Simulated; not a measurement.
Runs of the program on Al2Ru. Symmetry: I4/mmm, No. 139, tetragonal system. The conventional cell has a = 3.121 Å, b = 3.121 Å, c = 8.444 Å, α = 90.00°, β = 90.00°, γ = 90.00°. Around Ru (site symmetry 4/mmm) lie 10 Al at 2.58 to 2.88 Å. Around Al (site symmetry 4mm) lie 5 Ru at 2.58 to 2.88 Å and 5 Al at 2.69 Å. The cell comes from a database or a generator and needn't be the stable form of this composition.

```tsv
level	potentials or basis	spin	k mesh	pressure (GPa)	largest force (eV/Å)
PBEsol	all-electron LAPW, relativistic spinors	SOC, no magnetisation	9 × 9 × 9	-0.5	0.05
r2SCAN	all-electron LAPW, scalar-relativistic	off	12 × 12 × 12	0.2	(a)
PBEsol	all-electron LAPW, scalar-relativistic	off	9 × 9 × 9	-0.5	0.06
LDA	all-electron LAPW, scalar-relativistic	off	12 × 12 × 12	(b)	0.13
PBEsol	all-electron LAPW, scalar-relativistic	off	12 × 12 × 12	-0.5	0.05
```

Alike in all rows: task band structure; cell as given; cutoff (eV) 223; smearing fermi-dirac 0.05 eV; basis error allowed 0.002 eV/atom.

Problem. Fill in the values left out.

Solution. (a) 0.02; (b) -4.6.

Caveats: the k mesh is thin for a metal, which can move the energy by tens of meV per atom (some runs).

Not every run made on this cell is shown here.

Time and hardware: 5 timed runs behind this (inputs of 3 atoms) needed 12 s to 2 min of wall time each (median 28 s), on 2 threads of AMD EPYC 7R43 (Zen 3) or Arm Neoverse V2. The hosts were shared with other jobs. The program was a development build.
